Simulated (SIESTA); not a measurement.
HgS:

```
Hg S
1.0
     0.00000    2.92585    2.92585
     2.92585    0.00000    2.92585
     2.92585    2.92585    0.00000
Hg S
1 1
Direct
  0.00000 0.00000 0.00000
  0.75000 0.75000 0.75000
```

Measurements of this composition are mostly on another form, of space group No. 152.

- Program: SIESTA 5.4.2
- Task: relaxation of cell and atoms
- Functional: PBE
- Potentials or basis: PseudoDojo 0.4 standard (PBE files)
- Basis: TZP (energy shift 0.002 Ry)
- Grid cutoff: 800 Ry
- Energy shift: 0.002 Ry
- k mesh: 8 × 8 × 8
- Occupations: fermi-dirac, width 0.05 eV
- Spin: no spin polarisation

At the start: pressure 5.4 GPa; volume 25.05 Å³/atom.

**Question.** How do energy, volume and symmetry change on relaxing?

**Answer.** Over 4 steps the energy falls by 33.0 meV/atom and the volume is 27.18 Å³/atom (+8.5 %); space group F-43m (No. 216, to 0.05 Å).

The path:
```tsv
step	energy change (eV)	largest force (eV/Å)	pressure (GPa)	volume (Å³)
1	0.0000	0.0000	5.36	50.09
2	-0.0446	0.0000	2.89	51.85
3	-0.0656	0.0000	-0.40	54.74
4	-0.0660	0.0000	-0.01	54.37
```

Final structure:
```yaml
crystal:
  lattice:
    - [0.00001, 3.00682, 3.00682]
    - [3.00682, 0.00001, 3.00682]
    - [3.00682, 3.00682, 0.00001]
  atoms:
    - { symbol: Hg, position: [0.00000, 0.00000, 0.00000] }
    - { symbol: S, position: [0.75000, 0.75000, 0.75000] }
```

Caveat: semicore shells carry a single zeta, which can move pressures by several GPa and volumes by a few percent; the basis of atomic orbitals isn't converged, which shifts pressures, moduli and gaps.

The PBE cell relaxation behind this (2 atoms in its input) took 81 s of wall time on one thread of Arm Neoverse V1. Launch command: `siesta HgS.fdf > HgS.out 2>&1`. The host was shared with other jobs.
